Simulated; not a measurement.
Density of states of FeP$_{2}$ (Pnnm, a = 4.959 Å, b = 5.643 Å, c = 2.723 Å, α = 90.00°, β = 90.00°, γ = 90.00°), in states per eV and primitive cell, averaged over bins of 0.5 eV. Computed with an electronic-structure code, DFT PBE, scalar-relativistic, plane waves, PAW.

Plane waves to 420 eV, a k mesh through Γ of 8×6×14 on the computed 6-atom cell and Gaussian smearing (0.02 eV); no spin polarisation.

The cell is relaxed at this level. The states (both spins) are summed by tetrahedra on a 12×9×21 mesh at the self-consistent density. Energies are bin centres; the table starts no lower than −8 eV and ends at 6 eV, or lower where the solved bands end.

The gap is 0.43 eV at this level, with the zero inside it.

```
E − E_F (eV) total Fe 3d P 3p P 3s Fe 4s
       -7.80   0.11   0.02  0.02  0.07   0.00
       -7.30   0.00   0.00  0.00  0.00   0.00
       -6.80   1.09   0.13  0.85  0.05   0.05
       -6.30   1.95   0.25  1.49  0.12   0.07
       -5.80   2.63   0.38  1.92  0.18   0.10
       -5.30   2.37   0.47  1.57  0.20   0.09
       -4.80   2.67   0.67  1.68  0.20   0.09
       -4.30   2.55   0.77  1.46  0.19   0.09
       -3.80   3.37   1.19  1.85  0.18   0.09
       -3.30   5.14   2.25  2.53  0.16   0.10
       -2.80   5.38   2.39  2.60  0.17   0.08
       -2.30   4.31   2.11  1.84  0.15   0.05
       -1.80   5.39   3.27  1.76  0.13   0.05
       -1.30   8.42   6.20  1.71  0.17   0.03
       -0.80   6.28   4.45  1.45  0.12   0.02
       -0.30   4.45   3.58  0.70  0.05   0.00
        0.20   0.33   0.26  0.07  0.00   0.00
        0.70   3.17   2.29  0.73  0.08   0.01
        1.20   1.43   0.72  0.59  0.08   0.01
        1.70   1.52   0.65  0.60  0.20   0.02
        2.20   5.62   2.40  2.20  0.66   0.08
        2.70   3.67   1.19  1.82  0.30   0.07
        3.20   2.54   0.63  1.43  0.18   0.05
        3.70   2.36   0.44  1.47  0.17   0.03
        4.20   2.76   0.39  1.81  0.20   0.03
        4.70   3.43   0.42  2.22  0.23   0.06
        5.20   3.55   0.40  2.34  0.22   0.10
        5.70   1.46   0.11  0.92  0.07   0.06
```

The columns after the total are the Löwdin projections on the occupied valence shells of the potentials. The rest of the total lies in shells that are empty in the free atom, which aren't projected, and between the atoms.

A ferromagnetic start lost its moments in a first run, so spin was left out; other magnetic orders weren't tried.

Whether FeP2 exists in this form wasn't checked.

Cost: 1 run of about 1.5 core-minutes, on Intel Xeon 6975P-C (Granite Rapids) (shared hosts).